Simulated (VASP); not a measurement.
CsBr, 2 atoms in the cell. Symmetry: P4mm, No. 99, tetragonal system. The conventional cell has a = 4.286 Å, b = 4.286 Å, c = 4.286 Å, α = 90.00°, β = 90.00°, γ = 90.00°. Cs (site symmetry 4mm) has 8 Br at 3.65 to 3.77 Å as nearest neighbours. Br (site symmetry 4mm) has 8 Cs at 3.65 to 3.77 Å as nearest neighbours.  The cell isn't the ideal one: all Cs atoms moved -0.100 Å, as atom 1 along Cartesian [1 0 0].

| Item | Value |
| --- | --- |
| Program | VASP 6.6.1 |
| Task | single point |
| Functional | PBE |
| Potentials or basis | VASP PAW PBE potentials, release 64 (Cs_sv, Br) |
| Cutoff | 520 eV |
| k mesh | 6 × 6 × 6 |
| Occupations | gaussian, width 0.05 eV |
| Spin | no spin polarisation |
| Dipole correction | no |
| Further INCAR settings | ALGO = Normal; EDIFF = 1e-06; NBANDS = 15 |

Potentials or basis: VASP PAW PBE potentials, release 64 (Cs_sv, Br).

The run is started by

```bash
$ cat potpaw_PBE.64/Cs_sv/POTCAR potpaw_PBE.64/Br/POTCAR > POTCAR
$ mpirun -np 1 vasp_std > vasp.out
```

Hardware: 1 thread of Intel(R) Xeon(R) Platinum 8259CL CPU @ 2.50GHz (Skylake/Cascade Lake), with other jobs on the host.

Task: How long does it take, and how much memory?

Result: It took 22 s on 1 thread of Intel(R) Xeon(R) Platinum 8259CL CPU @ 2.50GHz (Skylake/Cascade Lake), with other jobs on the host, peak memory 0.2 GiB. Counts: scf iterations 12, k points 40.
